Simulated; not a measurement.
## TiRh: enthalpy against pressure

TiRh, P4/mmm, a = 2.949 Å, c = 3.384 Å. The structure is a COD entry; whether it is the stable form wasn't checked. The program: r2SCAN, PAW, 500 eV, Γ-centred 14×14×12 mesh on 2 atoms, Gaussian smearing 0.10 eV; no spin polarisation. Cell and atoms are relaxed at each pressure, and no other structure is tried, so the rows at high pressure may lie past a change of phase. y is the enthalpy over the state at zero pressure; there V0 = 14.715 Å³/atom. The pressures are the targets, met within 0.06 GPa.

| P (GPa) | y (eV/atom) |
| --- | --- |
| -3.0 | -0.2775 |
| 0.0 | 0.0000 |
| 3.0 | 0.2735 |
| 8.0 | 0.7211 |
| 15.0 | ? |
| 30.0 | 2.5915 |
| 60.0 | 4.9497 |

Problem. Fit y = c1 P + c2 P² + c3 P³ to the other rows, say what c1 and c2 mean, and predict the missing value.

Solution. Least squares on the rows shown. y = 0.091751 P − 0.00020369 P² + 8.2362×10⁻⁷ P³. Since dH/dP = V, c1 is V0: 0.091751 eV/GPa × 160.2 = 14.699 Å³ against 14.715; c2 = −V0/(2B0) gives B0 = 225 GPa, where a Birch–Murnaghan fit to the volumes of the same runs (not shown) gives 205 GPa: a cubic over this range folds the higher terms into c2. At P = 15.0 the fit asked for gives 1.3332 eV/atom. The run gave 1.3324 eV/atom, so the fit is 0.0008 eV/atom too high, 0.015 % of the span of the series, against an rms of 0.0002 eV/atom on the fitted rows. With a term in P⁴ added, a fit to the same known rows predicts 1.3323 eV/atom, so most of the miss is curvature that the known rows already hold.

The mesh isn't the same in all rows (14×14×12, 16×16×14).

Cost: 7 of the runs behind this (inputs of 2 atoms) took 73 s to 2 min of wall time each (median 86 s), on one thread of Arm Neoverse V1 or Arm Neoverse V2. Of these: r2SCAN cell relaxation, 97 s. Launch command: `dft run input.yaml --threads 1 --pin off --max-ram 2560MiB --backend cpu --events-out ev --progress --plain --runs-dir out`. The hosts were shared, and the program was a development build.
